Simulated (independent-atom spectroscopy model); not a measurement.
Simulated without chemical shifts from Dirac-Slater cross sections, dipole angular factors and TPP-2M paths; analyser transmission is flat. The TPP-2M gap parameter is set to 0, which shortens the paths if the solid is an insulator. At this photon energy non-dipole terms are ignored and TPP-2M is extrapolated. Listed are full shells bound by more than 14 eV, with kinetic energy above 150 eV and area above 1 % of the strongest (a doublet is listed only if both partners pass the cuts on binding and kinetic energy, and then whole if its stronger partner passes 1 %); Auger lines and the 2s levels of N, O and F are left out, and shallow levels are bands in real solids. Conditions: photon energy 9251.7 eV, 54.7° between source and analyser; density 5.915 g/cm³.

Task: Every element of the compound shows at least one peak. Which elements are present, and in what ratio?

| binding energy (eV) | relative intensity |
| --- | --- |
| 63.9 | 6.2 |
| 109.8 | 4.0 |
| 141.2 | 3.4 |
| 146.2 | 1.9 |
| 204.7 | 5.9 |
| 270.0 | 3.7 |
| 280.3 | 2.1 |
| 358.7 | 4.8 |
| 405.2 | 4.5 |
| 411.9 | 3.3 |
| 618.4 | 22.2 |
| 652.6 | 12.8 |
| 772.0 | 19.3 |
| 1323.6 | 22.2 |
| 1359.1 | 12.3 |
| 1527.0 | 33.7 |
| 1940.0 | 20.8 |
| 2007.0 | 11.7 |
| 2216.0 | 23.4 |
| 3538.0 | 100.0 |
| 3727.0 | 56.6 |
| 4018.0 | 65.8 |

In this model the signal per atom, relative to the largest, is 1.00 for the peak at 3538.0, 0.337 for the peak at 1527.0, 0.467 for the peak at 2216.0.

Result: SrCd₂As₂. Assignments: 63.9 Cd 4p, 109.8 Cd 4s, 141.2 As 3p3/2, 146.2 As 3p1/2, 204.7 As 3s, 270.0 Sr 3p3/2, 280.3 Sr 3p1/2, 358.7 Sr 3s, 405.2 Cd 3d5/2, 411.9 Cd 3d3/2, 618.4 Cd 3p3/2, 652.6 Cd 3p1/2, 772.0 Cd 3s, 1323.6 As 2p3/2, 1359.1 As 2p1/2, 1527.0 As 2s, 1940.0 Sr 2p3/2, 2007.0 Sr 2p1/2, 2216.0 Sr 2s, 3538.0 Cd 2p3/2, 3727.0 Cd 2p1/2, 4018.0 Cd 2s. Intensity over signal per atom gives Cd 100.0/1.00 ≈ 100, As 33.7/0.337 ≈ 100, Sr 23.4/0.467 ≈ 50, in the ratio 2 : 2 : 1.
